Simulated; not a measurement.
# A point defect in ZnO

All numbers below come from DFT PBE, scalar-relativistic, plane waves, PAW. (420 eV cutoff, 2×2×2 k-mesh, shifted by half a step, Gaussian smearing of 0.01 eV, collinear spin in charge +1 alone)

Host crystal, relaxed:

```
CELL_PARAMETERS angstrom
3.27939 0.00000 0.00000
-1.63970 2.84004 0.00000
0.00000 0.00000 5.29323
ATOMIC_POSITIONS crystal
Zn 0.66667 0.33333 0.50060
Zn 0.33333 0.66667 0.00060
O 0.66667 0.33333 0.87971
O 0.33333 0.66667 0.37971
```

Supercell of 36 atoms, rows in host cell vectors: -2 -1 -1; 1 2 -1; 1 -1 -1. Atoms relax at the host's cell from a start displaced at random by 0.05 Å near the defect, so other minima may exist. The cell is small, so energies carry finite-size errors of tenths of an eV. The host's Kohn–Sham gap is 0.74 eV. Atoms are taken from and returned to the elements' standard states. Charged cells are corrected for image charges with the computed static dielectric tensor (mean 10.9) and aligned with the host's potential at far atoms (alignment terms reach 0.87 eV; the program doubts the alignment in some charges, where it is up to 0.87 eV). No band-filling term is added, and the Fermi level counts from the host's valence band top.

Spin-orbit coupling is left out, which matters for the bands and energies of heavy elements.

The defect is a foreign atom on a Zn site at (0.667, 0.333, 0.501) of the host cell.

| charge | E_f at the valence band top (eV) | over the neutral state (eV) | moment (μB) | largest move (Å) | atoms near the site |
| --- | --- | --- | --- | --- | --- |
| +2 | 1.28 | -0.57 | 0.00 | 0.13 | 3 O at 2.11 Å, 1 O at 2.12 Å |
| +1 | 1.36 | -0.49 | 1.00 | 0.26 | 3 O at 2.21 Å, 1 O at 2.23 Å |
| 0 | 1.85 | 0.00 | 0.00 | 0.52 | 3 O at 2.30 Å, 1 O at 2.39 Å |

Among the charges computed the stable one is +2 at the valence band top, changing to +1 at 0.08 eV, changing to 0 at 0.49 eV. Without the alignment that the program doubts, the level (+1/0) would lie at 0.98 eV, outside the gap, so these runs don't decide whether the defect changes charge there.

Q: Which element is it? Judge by the nearest distance in charge 0 and covalent radii.
A. F
B. O
C. Co
D. Pb
E. Br

A: D. The nearest neighbour is O at 2.30 Å, and the summed covalent radii with O are 1.86 Å for Br, 1.92 Å for Co, 1.23 Å for F, 1.32 Å for O, 2.12 Å for Pb, so Pb fits best. Bonds can miss such sums by a tenth of an ångström or more.

Cost: 7 of the runs behind this took 3.5 s to 3.3 min of wall time each (median 39 s), on 1 to 4 threads of Arm Neoverse V2 or Intel Xeon 6975P-C (Granite Rapids), where recorded. Of these: PBE single point, 4.3 s on 4 threads; PBE relaxation (3 runs), 1.8 to 3.3 min each on 4 threads. Launch command of the longest: `dft run input.yaml --threads 4 --pin off --max-ram 10240MiB --backend cpu --events-out ev --progress --plain --runs-dir out`. This isn't a like-for-like benchmark. Some machines were shared, and the program was a development build.
